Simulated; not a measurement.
## BaO (Fm-3m), elastic constants by finite strains: input and output

Computed with r²SCAN, all-electron LAPW, scalar-relativistic; not a measurement.

The cell comes from a PAW relaxation under the same functional.

Launched as:

```sh
dft run input.yaml --threads 1 --pin off --max-ram 2560MiB --backend cpu --events-out ev --progress --plain --runs-dir out
```

Input file:

```yaml
crystal:
  lattice:
    - [0.0, 2.77211324819, 2.77211324819]
    - [2.77211324819, 0.0, 2.77211324819]
    - [2.77211324819, 2.77211324819, 0.0]
  atoms:
    - { symbol: Ba, position: [0.0, 0.0, 0.0] }
    - { symbol: O, position: [0.5, 0.5, 0.5] }
kpoints:
  mp_grid: { grid: [8, 8, 8] }
scf:
  occupations: { method: fixed }
hamiltonian:
  xc: r2scan
  pseudopotentials: { kind: all_electron, lapw: { basis_error: 0.001 } }
elastic:
  mode: relaxed_ion
  stencil: two_point
  amplitude: 0.008
```

Output:

```
Warning: RAYON_NUM_THREADS=1 ignored (pool sized by the plan → 1); use --threads N
LAPW: plane waves up to 7.373 Å⁻¹, error target 1.0e-3 eV per atom; small_component_spin mean_spin; O in spheres of 1.260 Å, 6 of its electrons in bands, Dirac shells []; Ba in spheres of 1.429 Å, 28 of its electrons in bands, ...
Engine: dft, aarch64-unknown-linux-gnu
Pseudopotentials: kind: all_electron
Pseudopotential: Ba, LAPW, valence charge 28, lapw/all_electron/scalar/gaussian/Ba, Koelling and Harmon's equation, gaussian nucleus
Pseudopotential: O, LAPW, valence charge 6, lapw/all_electron/scalar/gaussian/O, Koelling and Harmon's equation, gaussian nucleus
Functional definition: r2SCAN
  parameter k0 = 0.174
  parameter k1 = 0.065
  parameter a1 = 4.9479
  exchange = r2scan_x(k0 = k0, k1 = k1, a1 = a1)
  correlation = r2scan_c
davidson cushion auto → on  (no smearing: the cushion is to keep the highest requested band from converging to the state above it; pin scf.eigensolver.cushion to override)
Crystal: 2 atoms, lattice volume = 42.605 Å³
Basis set: ecut = 207.1240998181586 eV, 283 PW (Γ), exchange–correlation at level 3
Bands: 21, of which v1, the nominal top of the filled ones, is band 17 counted from 1 (16 counted from 0)
Symmetry: 48 space group operations
Space group: Fm-3m (ITA 225), of the structure as read, at distance tolerance 3.5e-5 Å
k-points: 29 of 512
Non-local potential: Ba, projectors of the file, none
Non-local potential: O, projectors of the file, none
Initial density: superposition of atomic densities (chi_scale 0.1, normalization cell, long waves kept (reshape's long-wave potential 0.00 eV rms))
Initial wavefunctions: plane waves of lowest kinetic energy (no species holds an atomic orbital)
Functional: x = r2scan, c = r2scan; τ floored in thin density (d = 2e-4 eV/Å³)
iter 1 solved again at ethr=1.03e-2 eV; its pass at ethr=1.00e-1 eV (dr2=3.50e0 eV) is discarded
[... 105 lines left out ...]
--- Forces (eV/Å), atoms counted from 1 ---
  atom   1  Ba     0.00000000    -0.00000000    -0.00000000
  atom   2  O      0.00000000    -0.00000000     0.00000000
  max |Σ_I F_I| component: 5.14e-31 eV/Å
--- Stress (GPa, compression-positive) ---
        0.003606       0.000000       0.000000
        0.000000       0.003606      -0.000000
        0.000000      -0.000000       0.003606
  P = ⅓ Tr σ = 0.0036 GPa (0.036 kbar)
--- Elastic constants: 2 strain directions × 2 members + reference (group order 48) ---
  dense FFT box of the reference and of every strained cell: 20×20×20
  strains applied: 11, 23; error gains: componentwise 1.00 (the most a stress slope's error grows in a printed constant), spectral 1.73 (1 for all six strains in a standard setting)
  C = ∂σ_k/∂η_j (tension-positive GPa; Voigt order 11 22 33 23 13 12):
       131.391     47.957     47.957      0.000      0.000     -0.000
        47.957    131.391     47.957     -0.000      0.000      0.000
        47.957     47.957    131.391      0.000     -0.000     -0.000
        -0.000      0.000      0.000     34.581      0.000     -0.000
         0.000     -0.000      0.000     -0.000     34.581      0.000
         0.000     -0.000      0.000     -0.000      0.000     34.581
  reference stress σ⁰ (GPa):     -0.004     -0.004     -0.004     -0.000      0.000     -0.000
  no Pulay correction (none for the plane-wave cutoff is built on LAPW): the batch's stresses and constants are at fixed plane waves
  C* (energy form; C + prestress term) asymmetry max|C*_kj − C*_jk| = 2.842e-14 GPa — a small one proves nothing (zero by symmetry where the batch's group is 432, −43m or m−3m); a large one is finite-difference/SCF noise where ...
  moduli (Voigt/Reuss/Hill, GPa): K = 75.77/75.77/75.77   G = 37.44/37.12/37.28   E = 96.08   ν = 0.289
  mechanically stable: yes (min eigenvalue of sym C = 34.58 GPa)
  where every solve meets its electron count the energy-path curvature estimates C_jj along a normal strain and C_jj − ¼(σ⁰_aa + σ⁰_bb) along a shear (ab), closely only under elastic.basis: deformed
  strain η (Voigt 11):  stress-route row diagonal C_11 = 131.39 GPa, energy-path curvature d²(F+E_count)/dδ²/Ω₀ = 131.31 GPa
         δ    σ_11 (GPa)             F (eV)   n_scf  n_hpsi   n_pw
    -8.000e-3      -1.1073     -223453.0212640       9   50398    303   relax 0 steps, max|allowed force component| 1.48e-31 eV/Å
     8.000e-3       0.9950     -223453.0213539       9   50341    303   relax 0 steps, max|allowed force component| 5.42e-31 eV/Å
  strain η (Voigt 23):  stress-route row diagonal C_44 = 34.58 GPa, energy-path curvature d²(F+E_count)/dδ²/Ω₀ = 34.58 GPa
         δ    σ_23 (GPa)             F (eV)   n_scf  n_hpsi   n_pw
    -8.000e-3      -0.2766     -223453.0221320       8   76086    303   relax 0 steps, max|allowed force component| 1.57e-30 eV/Å
     8.000e-3       0.2766     -223453.0221320       8   75929    303   relax 0 steps, max|allowed force component| 1.92e-30 eV/Å
```

The run converged.

**Elastic constants**

Elastic constants of a crystal by Kohn-Sham DFT: slopes of the stress over finite engineering strains of the given cell, Voigt indices, Cartesian axes as in the input.

| Item | Value |
| --- | --- |
| Pressure at rest | 0.004 GPa |
| Least elastic eigenvalue | 34.58 GPa |
| Elastically stable | yes |

| index | elastic (GPa) |
| --- | --- |
| 11 | 131.4 |
| 12 | 47.96 |
| 44 | 34.58 |

### Elastic moduli

Hill averages of a grain aggregate, Debye temperature from the mean sound speed over directions.

```json
{"Bulk modulus": "75.77 GPa", "Shear modulus": "37.28 GPa", "Young modulus": "96.08 GPa", "Poisson ratio": "0.2887", "Bulk over shear modulus": "2.033", "Elastic anisotropy index": "0.0424", "Least young modulus": "90.04 GPa", "Largest young modulus": "105.7 GPa", "Longitudinal sound speed": "4582 m/s", "Transverse sound speed": "2498 m/s", "Elastic debye temperature": "299 K", "Linear compressibility (x, y, z)": "4.399, 4.399, 4.399 1/TPa", "Zener ratio": "0.8289", "Cauchy pressure": "13.38 GPa"}
```

**Strained cells**

Stress of each strained cell less that at rest, tension positive.

```
strain component  strain  stress xx (GPa)  stress yy (GPa)  stress zz (GPa)  stress yz (GPa)  stress xz (GPa)  stress xy (GPa)  relaxation steps
              xx  -0.008           -1.104          -0.3918          -0.3918                0                0                0                 0
              xx   0.008           0.9986           0.3755           0.3755                0                0                0                 0
              yz  -0.008            0.003           0.0002           0.0002          -0.2766                0                0                 0
              yz   0.008            0.003           0.0002           0.0002           0.2766                0                0                 0
```

Cost: 70 s on 1 thread of Arm Neoverse V1, with other jobs on the host, peak memory 0.45 GiB.
